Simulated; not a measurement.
⁸⁵Rb nuclear quadrupole resonance in Rb3BS3

Cell: a COD entry whose atoms were relaxed with PBE, the cell held.

```cif
data_Rb3BS3
_symmetry_space_group_name_H-M 'P2_1/c'
_symmetry_Int_Tables_number 14
_cell_length_a 10.2150
_cell_length_b 6.4070
_cell_length_c 13.0690
_cell_angle_alpha 90.000
_cell_angle_beta 103.640
_cell_angle_gamma 90.000
loop_
_atom_site_label
_atom_site_type_symbol
_atom_site_symmetry_multiplicity
_atom_site_Wyckoff_symbol
_atom_site_fract_x
_atom_site_fract_y
_atom_site_fract_z
Rb1 Rb 4 e 0.4024 0.9402 0.3013
Rb5 Rb 4 e 0.2565 0.1448 0.9922
Rb9 Rb 4 e 0.0316 0.7851 0.3591
B B 4 e 0.2346 0.6191 0.1275
S17 S 4 e 0.3370 0.6495 0.0304
S21 S 4 e 0.0871 0.7874 0.1206
S25 S 4 e 0.2849 0.4259 0.2341
```

One atom of each set is listed.

The numbers come from a DFT calculation (PBE, plane waves and PAW, scalar-relativistic, 420 eV cutoff, Γ-centred 3×5×3 k-points, Fermi–Dirac smearing 0.02 eV).

⁸⁵Rb: I = 5/2, Q = 276.0 mb (year-2017 value). Static lattice, zero field.

Question: Predict the zero-field ⁸⁵Rb lines of each site.

Answer: For I = 5/2 and η = 0 the lines are 3|C_Q|/20 and twice that; η pulls their ratio below 2. At large η the states mix, and weaker lines appear at sums of the main ones; lines under 5 % of the strongest are left out.

```tsv
site	atoms	V_zz (10²¹ V/m²)	C_Q (MHz)	η	line frequencies (MHz)
Rb1	4	-3.57	-23.8	0.41	4.16, 6.93
Rb5	4	-4.76	-31.8	0.75	7.09, 8.76, 15.8
Rb9	4	-3.95	-26.4	0.85	6.29, 7.15, 13.4
```

Question: And for 87Rb (I = 3/2, Q = 133.5 mb) on Rb5?

Answer: C_Q scales with Q to -15.4 MHz, with lines at 8.38 MHz.

Without spin–orbit coupling (the program notes it for Rb) the gradients can shift by some per cent, and by up to a factor of two, as the program warns.

The run behind this (28 atoms in its input) needed 4.6 min of wall time on one thread of Intel Xeon 6975P-C (Granite Rapids). Command: `dft run input.yaml --threads 1 --pin off --max-ram 3072MiB --backend cpu --events-out ev --progress --plain --runs-dir out`. The host was shared, and the program was a development build.
